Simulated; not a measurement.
Input, command and steps of a relaxation.

```yaml
crystal:
  lattice:
    - [1.8889082603, 1.8889082603, 0.0]
    - [-1.8889082603, 1.8889082603, 0.0]
    - [0.0, 0.0, 3.6884888393]
  atoms:
    - { symbol: Ni, position: [0.0, 0.0, 0.0] }
    - { symbol: Ni, position: [0.5, 0.5, 0.5] }
    - { symbol: H, position: [0.5, 0.5, 0.0] }
    - { symbol: H, position: [0.0, 0.0, 0.5] }
basis:
  ecutwfc: 420
kpoints:
  mp_grid: { grid: [16, 16, 12] }
hamiltonian:
  xc: pbe
scf:
  occupations: { method: gaussian, width: 0.1 }
output:
  forces: true
  stress: true
  eigenvalues: true
relax:
  adjacent_minimum: "off"
  f_tol: 0.008
  max_steps: 40
  cell: { stress_tol: 0.015, fix: [a, b, gamma] }
```

```bash
dft run input.yaml --threads 1 --pin off --max-ram 1331MiB --backend cpu --events-out ev --progress --plain --runs-dir out
```

The calculation used an electronic-structure code, DFT PBE, scalar-relativistic, plane waves, PAW.

Of 5 frames 4 are shown, positions in Å and forces in eV/Å; the SCF threshold varies from step to step. Steps run on the plane waves of an earlier cell, with a Pulay correction in the pressure. The basis is chosen afresh for the last frame, the zero of the energies, and at times for earlier ones too; energy and pressure step there, also at an unchanged geometry. Spin polarisation was left out; whether the Ni atoms would carry moments isn't shown by this run.

```xyz
4
Lattice="1.8889 1.8889 0.0000 -1.8889 1.8889 0.0000 0.0000 0.0000 3.6885" Properties=species:S:1:pos:R:3:forces:R:3 pbc="T T T" step=1 free_energy_over_end_meV_per_atom=0.38 pressure_GPa=-3.74
Ni    0.0000    0.0000    0.0000    0.0000    0.0000    0.0000
Ni    0.0000    1.8889    1.8442    0.0000    0.0000    0.0000
H     0.0000    1.8889    0.0000    0.0000    0.0000    0.0000
H     0.0000    0.0000    1.8442    0.0000    0.0000    0.0000
4
Lattice="1.8889 1.8889 0.0000 -1.8889 1.8889 0.0000 0.0000 0.0000 3.6767" Properties=species:S:1:pos:R:3:forces:R:3 pbc="T T T" step=2 free_energy_over_end_meV_per_atom=0.11 pressure_GPa=-3.13
Ni    0.0000    0.0000    0.0000    0.0000    0.0000    0.0000
Ni    0.0000    1.8889    1.8384    0.0000    0.0000    0.0000
H     0.0000    1.8889    0.0000    0.0000    0.0000    0.0000
H     0.0000    0.0000    1.8384    0.0000    0.0000    0.0000
4
Lattice="1.8889 1.8889 0.0000 -1.8889 1.8889 0.0000 0.0000 0.0000 3.6579" Properties=species:S:1:pos:R:3:forces:R:3 pbc="T T T" step=3 free_energy_over_end_meV_per_atom=-0.07 pressure_GPa=-2.13
Ni    0.0000    0.0000    0.0000    0.0000    0.0000    0.0000
Ni    0.0000    1.8889    1.8290    0.0000    0.0000    0.0000
H     0.0000    1.8889    0.0000    0.0000    0.0000    0.0000
H     0.0000    0.0000    1.8290    0.0000    0.0000    0.0000
4
Lattice="1.8889 1.8889 0.0000 -1.8889 1.8889 0.0000 0.0000 0.0000 3.6586" Properties=species:S:1:pos:R:3:forces:R:3 pbc="T T T" step=5 free_energy_over_end_meV_per_atom=0.00 pressure_GPa=-2.16
Ni    0.0000    0.0000    0.0000    0.0000    0.0000    0.0000
Ni    0.0000    1.8889    1.8293    0.0000    0.0000    0.0000
H     0.0000    1.8889    0.0000    0.0000    0.0000    0.0000
H     0.0000    0.0000    1.8293    0.0000    0.0000    0.0000
```

The PBE cell relaxation behind this (4 atoms in its input) took 19 s (wall time) on one thread (processor not recorded). The program was a development build.
